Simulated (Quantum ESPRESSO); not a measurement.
KNbO3:

```xyz
5
Lattice="4.0292 0.0000 0.0000 0.0000 4.0292 0.0000 0.0000 0.0000 4.0292" Properties=species:S:1:pos:R:3 pbc="T T T"
Nb    2.0146    2.0146    2.0146
K     0.0000    0.0000    0.0000
O     2.0146    2.0146    0.0000
O     2.0146    0.0000    2.0146
O     0.0000    2.0146    2.0146
```

Measurements of this composition are mostly on another form, of space group No. 38.

```yaml
Program: Quantum ESPRESSO 7.5
Task: Wannier functions
Functional: PBE
Potentials_or_basis: PseudoDojo 0.4.1 SR PBE standard
Cutoff: 1143 eV
Density_cutoff: 4572 eV
k_mesh: 5 × 5 × 5
Occupations: fermi-dirac, width 0.05 eV
Spin: no spin polarisation
Mixing_beta: 0.5
Most_SCF_iterations: 120
SCF_threshold: 1e-09 Ry
k_mesh_for_the_Wannier_functions: 4 × 4 × 4
Projections: Nb spd, K s, O sp
```

Start: atomic projections with disentanglement, frozen window up to 2.8 eV over the reference level; the lowest 5 bands are left out. The reference level is the Fermi level, or the middle of the gap.

Task: With atomic projections with disentanglement, how many functions result, how localised are they, and how well do they interpolate the bands?

Result: 22 functions with spreads from 0.52 to 1.60 Å², 16.3 Å² in all; they miss the direct bands by 1 meV (root mean square).

Wannier functions:
```csv
function,nearest atom,distance (Å),spread (Å²),on-site energy from the reference level (eV)
1,2 K,0.41,0.90,-0.73
2,2 K,0.14,0.70,-9.56
3,2 K,0.40,0.86,-1.38
4,2 K,0.00,0.68,-11.42
5,1 Nb,0.00,0.83,3.74
6,1 Nb,0.02,1.09,1.69
7,1 Nb,0.02,1.09,1.69
8,1 Nb,0.00,0.83,3.74
9,1 Nb,0.02,1.09,1.70
10,2 K,1.45,1.60,8.35
11,3 O,0.29,0.53,-5.28
12,3 O,0.35,0.52,-6.14
13,3 O,0.32,0.58,-5.33
14,3 O,0.32,0.58,-5.34
15,4 O,0.30,0.53,-5.37
16,4 O,0.32,0.59,-5.36
17,4 O,0.32,0.58,-5.29
18,4 O,0.35,0.52,-6.13
19,5 O,0.29,0.53,-5.31
20,5 O,0.32,0.59,-5.37
21,5 O,0.35,0.52,-6.13
22,5 O,0.32,0.58,-5.35
```

Parts of the spread (Å²): invariant 14.56, diagonal 0.001, off-diagonal 1.77, total 16.33. Against the direct bands the interpolation misses by 1 meV (root mean square) and 7 meV at most, for states up to 1 eV over the reference level.

Caveat: the Wannier minimisation didn't converge; the mesh misses the band edges, which the band path finds closer together.

The Quantum ESPRESSO run behind this (5 atoms in its input) took 8.8 min (wall time) on one thread of Arm Neoverse V2. The host was shared with other jobs.
